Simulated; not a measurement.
# SrFe2As2: properties at the relaxed cell

The task here is to estimate one member of a computed series from the others.

Method: DFT PBEsol, scalar-relativistic, plane waves, PAW.

2 further runs of the same task are left out: 2 set aside as unsound or not needed.

## The structure to begin with

It takes space group I4/mmm (No. 139, tetragonal). Conventional cell: a = 3.920 Å, b = 3.920 Å, c = 11.280 Å, α = 90.00°, β = 90.00°, γ = 90.00°. Sr (site symmetry 4/mmm) has 8 As at 3.22 Å and 8 Fe at 3.43 Å in its first shell of neighbours. Fe (site symmetry -4m2) is surrounded by 4 As at 2.28 Å. Around As (site symmetry 4mm) lie 4 Fe at 2.28 Å and 4 Sr at 3.22 Å.

Structure file:

```cif
data_structure
_symmetry_space_group_name_H-M 'I4/mmm'
_symmetry_Int_Tables_number 139
_cell_length_a 3.9203
_cell_length_b 3.9203
_cell_length_c 11.2802
_cell_angle_alpha 90.000
_cell_angle_beta 90.000
_cell_angle_gamma 90.000
_cell_volume 173.36
loop_
_atom_site_label
_atom_site_type_symbol
_atom_site_symmetry_multiplicity
_atom_site_Wyckoff_symbol
_atom_site_fract_x
_atom_site_fract_y
_atom_site_fract_z
_atom_site_occupancy
Sr1 Sr 2 a 0.00000 0.00000 0.00000 1
Fe1 Fe 4 d 0.00000 0.50000 0.25000 1
As1 As 4 e 0.00000 0.00000 0.35399 1
```

This cell was relaxed beforehand with the same method: volume 17.34 Å³/atom, gap on the mesh none (metal).

Set-up of the first run:

input.yaml

```yaml
crystal:
  lattice:
    - [0.0, 2.7720180535, 5.6400769163]
    - [2.772053983, 0.0, 5.6400769163]
    - [2.772053983, 2.7720180535, 0.0]
  atoms:
    - { symbol: Sr, position: [0.0, 0.0, 0.0] }
    - { symbol: Fe, position: [0.75, 0.75, 0.75] }
    - { symbol: Fe, position: [0.25, 0.25, 0.25] }
    - { symbol: As, position: [0.3539866407, 0.3539866407, 0.6460133593] }
    - { symbol: As, position: [0.6460133593, 0.6460133593, 0.3539866407] }
basis:
  ecutwfc: 420
kpoints:
  mp_grid: { grid: [10, 10, 10] }
  band_path:
    path:
      - [[0.0, 0.0, 0.0], [0.49999676, 3.24e-06, 0.5], [0.74999676, 0.25000324, 0.5], [0.49999676, 0.50000324, 0.5], [0.0, 0.0, 0.0], [0.5, 0.5, 0.0], [0.71980197, 0.71980766, 0.43960963]]
      - [[0.28019155, 0.28019882, 0.56039037], [0.0, 0.0, 0.0]]
      - [[0.49999676, 3.24e-06, 0.5], [0.49999637, 0.060394, 0.56039037]]
      - [[0.93960678, 0.50000285, 0.43960963], [0.5, 0.5, 0.0]]
    npoints: 14
hamiltonian:
  xc: pbesol
scf:
  occupations: { method: gaussian, width: 0.1 }
  n_extra_bands: 12
output:
  forces: true
  stress: true
  eigenvalues: true
  populations: true
  dos: { projected: true, de: 0.02, nscf_kmesh: { grid: [15, 15, 15] } }
  bader: true
  write_density: true
  write_potential: true
  elf: true
  volumetric_format: npy
```

Started as:

```console
$ dft run input.yaml --threads 2 --pin off --max-ram 5120MiB --backend cpu --events-out ev --progress --plain --runs-dir out
```

Steps of the session up to this table: Bands, states and charges; Volume × 0.97; Volume × 1.03; Point at V/V0 = 0.94; The cell scaled to 1.06 of its volume.

One table of the session follows, with a row left open; its other results are not shown here.

It belongs to the step «Equation of state». 

| volume (Å³/atom) | energy above the lowest point (meV/atom) | pressure (GPa) |
| --- | --- | --- |
| 16.296 | 14.4 | 4.64 |
| 16.816 | 3.6 | 2.22 |
| 17.336 | 0.0 | -0.01 |
| 17.856 | ? | ? |
| 18.376 | 13.8 | -4.06 |

Q: Estimate the row for volume (Å³/atom) = 17.856 from the others.

Worked estimate for «energy above the lowest point (meV/atom)». A straight line through the neighbours (17.336, 0.0) and (18.376, 13.8) gives 0.0 + (13.8 − 0.0) × (17.856 − 17.336) / (18.376 − 17.336) = 6.9; a parabola fitted to 3 rows on both sides gives 3.4.

The run gave: energy above the lowest point (meV/atom): 3.6; pressure (GPa): -2.16. In «energy above the lowest point (meV/atom)» the line misses by +3.3 and the parabola by -0.2.

Caveats from the session: Spin polarisation is off in the runs that give these values; a magnetic solution could lie lower. Warnings in the runs' records: near symmetry operations not taken, structure snapped to symmetry.
